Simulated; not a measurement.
**A plane-wave run on K2TeCl6**

The input, for the program (plane waves, PAW):

```yaml
crystal:
  lattice:
    - [0.0, 7.185188, 0.0]
    - [7.185188, 0.0, 0.0]
    - [3.592594, 3.592594, -5.08074]
  atoms:
    - { symbol: Te, position: [0.0, 0.0, 0.0] }
    - { symbol: K, position: [0.25, 0.75, 0.5] }
    - { symbol: K, position: [0.75, 0.25, 0.5] }
    - { symbol: Cl, position: [0.25, 0.25, 0.5] }
    - { symbol: Cl, position: [0.75, 0.75, 0.5] }
    - { symbol: Cl, position: [0.251, 0.251, 0.0] }
    - { symbol: Cl, position: [0.251, 0.749, 0.0] }
    - { symbol: Cl, position: [0.749, 0.749, 0.0] }
    - { symbol: Cl, position: [0.749, 0.251, 0.0] }
  symmetry: { tolerance: 0.0003 }
kpoints:
  mp_grid: { grid: [6, 6, 6], shift: [0, 0, 0] }
  band_path:
    path:
      - [0.0, 0.0, 0.0]
      - [0.5, 0.5, 0.5]
      - [0.5, 0.5, 0.25]
      - [0.0, 0.5, 0.0]
      - [0.0, 0.0, 0.0]
      - [0.0, 0.0, -0.5]
      - [0.0, 0.25000441, -0.37499779]
      - [0.0, 0.74999559, 0.37499779]
      - [0.0, 0.0, 0.0]
      - [0.5, 0.5, 0.5]
      - [0.25000441, 0.74999559, 0.5]
    npoints: 7
magnetization:
  spin_polarized: false
scf:
  occupations: { method: fermi_dirac }
  lower_state_search: "off"
  max_iter: 200
hamiltonian:
  pseudopotentials: { kind: paw }
  xc: pbe
basis:
  ecutwfc: 420
  fft_grid_basis: typed
output:
  forces: true
  stress: true
  eigenvalues: true
  bader: true
  populations: true
  elf: true
  write_potential: true
  volumetric_format: npy
  dos:
    e_range: [-12, 8]
    de: 0.05
    projected: { site_lists: { Cl: [Cl], K: [K], Te: [Te] } }
  write_density: true
checkpoint:
  read: saved_state
```

Command:

```sh
dft run input.yaml --threads 1 --pin off --max-ram 2560MiB --backend cpu --events-out ev --progress --plain --runs-dir out
```

The run starts from an earlier solution of this cell. 

Excerpt of what it printed:

```
Pseudopotentials: kind: paw
Pseudopotential: Te, paw, valence charge 16, recommended cutoff 420 eV (normal), Te.paw
Pseudopotential: K, paw, valence charge 9, recommended cutoff 420 eV (normal), K.paw
Pseudopotential: Cl, paw, valence charge 7, recommended cutoff 420 eV (normal), Cl.paw
Functional definition: PBE
  exchange = pbe_x(kappa = kappa, mu = beta*pi^2/3)
  correlation = pbe_c(beta = beta)
Crystal: 9 atoms, lattice volume = 262.303 Å³
Basis set: ecut = 420 eV, 5065 PW (Γ), exchange–correlation on 100×100×100 points (8 copies of the dense FFT grid, shifted against one another)
Bands: 47, of which v1, the nominal top of the filled ones, is band 38 counted from 1 (37 counted from 0)
Symmetry: 16 space group operations
Space group: I4/mmm (ITA 139), of the structure as read, at distance tolerance 1.9e-3 Å
k-points: 30 of 216
Initial density: read from a saved state, or passed on in memory by an earlier SCF of this step, an earlier step, the calling program or the single point that the run made first
Functional: x = pbe(κ = 0.804, μ = 0.2195), c = pbe(β = 0.0667)
Free energy (F): -16543.7171 eV
Harris-Foulkes:  -16543.7171 eV  (|F-HF|=2.82e-8)
Internal energy: -16543.7171 eV  (E = F + TS)
E sigma→0 (E₀):  -16543.7171 eV
Entropy (-TS):    0.0000 eV (-0.000 meV/atom)
Fermi energy:    4.0766 eV
--- Per-component energies (eV) ---
  E_band       = -702.4355
  E_kinetic    = 1653.3977
  E_local      = -4668.4041  (includes V_loc(G=0)·N_el)
  E_nonlocal   = -115.2135
  E_hartree    = 2004.2630
  E_xc         = -1037.8733
  E_vxc        = -1166.2546  (∫ρ·V_xc dr)
  E_paw        = -10178.9195  (= ΣΔE_a)
  E_vpaw       = -414.4865  (= ΣTr[D̂ρ^β])
  E_aug_tail   = 0.0003  (compensation charges beyond the density's cutoff)
  E_ewald      = -4200.9677
  E_smearing   =  0.0000  (= −TS)
--- Forces (eV/Å), atoms counted from 1 ---
  atom   1  Te     0.0000     0.0000     0.0000
  atom   2  K      0.0000     0.0000     0.0000
  atom   3  K      0.0000     0.0000     0.0000
  atom   4  Cl     0.0000     0.0000     0.0988
  atom   5  Cl     0.0000     0.0000    -0.0988
  atom   6  Cl     0.0144     0.0144     0.0000
  atom   7  Cl    -0.0144     0.0144     0.0000
  atom   8  Cl    -0.0144    -0.0144     0.0000
  atom   9  Cl     0.0144    -0.0144     0.0000
--- Stress (GPa, compression-positive) ---
        0.9853       0.0000       0.0000
        0.0000       0.9853       0.0000
        0.0000       0.0000       1.1920
  P = ⅓ Tr σ = 1.0542 GPa (10.542 kbar)
--- Löwdin populations: 9 sites ---
  site symbol       q [e]
     0     Te     14.5903
     1      K      8.2422
     2      K      8.2422
     3     Cl      7.4288
     4     Cl      7.4288
     5     Cl      7.4307
     6     Cl      7.4307
     7     Cl      7.4307
     8     Cl      7.4307
  spilling = 0.0045 (of n_electrons = 76.0000)
--- Bader charges: 9 sites ---
  site symbol  charge [e]  shift [e]
     0     Te      1.7398     0.0000
     1      K      0.8935     0.0000
     2      K      0.8935     0.0000
     3     Cl     -0.5879     0.0000
     4     Cl     -0.5879     0.0000
     5     Cl     -0.5878     0.0000
     6     Cl     -0.5878     0.0000
     7     Cl     -0.5877     0.0000
     8     Cl     -0.5878     0.0000
```

Origin: a database entry at a rescaled volume.

**Question.** What did the run cost?

**Answer.** It took 93 s on 1 thread of Intel(R) Xeon(R) Platinum 8375C CPU @ 2.90GHz (Ice Lake), with other jobs on the host, peak memory 0.86 GiB, starting from a saved density.
